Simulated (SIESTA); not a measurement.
Crystal: LaSb.

```
La Sb
1.0
     0.00000    3.24500    3.24500
     3.24500    0.00000    3.24500
     3.24500    3.24500    0.00000
La Sb
1 1
Direct
  0.00000 0.00000 0.00000
  0.50000 0.50000 0.50000
```

Base run:

| Property | Result |
| --- | --- |
| Program | SIESTA 5.4.2 |
| Functional | BLYP |
| Potentials or basis | PseudoDojo 0.4 standard (PBE files) |
| Basis | DZP (energy shift 0.003 Ry; two zetas on semicore shells) |
| Grid cutoff | 800 Ry |
| Energy shift | 0.003 Ry |
| k mesh | 7 × 7 × 7 |
| Occupations | fermi-dirac, width 0.05 eV |
| Spin | no spin polarisation |

Its results: band gap on the k mesh none (metal or under the smearing width); pressure 5.3 GPa.

**Question.** The run is repeated on the same cell with these changes: functional from BLYP to PBEsol; potentials or basis from PseudoDojo 0.4 standard (PBE files) to PseudoDojo 0.4 standard (PBEsol files). What comes out?

**Answer.** Band gap on the k mesh none (metal or under the smearing width); pressure -0.2 GPa.

Caveats: the basis of atomic orbitals isn't converged, which shifts pressures, moduli and gaps; the potentials were made for another functional, which shifts forces and pressure (some runs).

Not every run made on this cell is shown here.

Wall times with 2 atoms in the input: BLYP band structure, 54 s on one thread of Arm Neoverse V2; PBEsol band structure, 65 s on one thread of Arm Neoverse V1. Launch command: `siesta LaSb.fdf > LaSb.out 2>&1`. This isn't a like-for-like benchmark. The hosts were shared, so the times are rough.
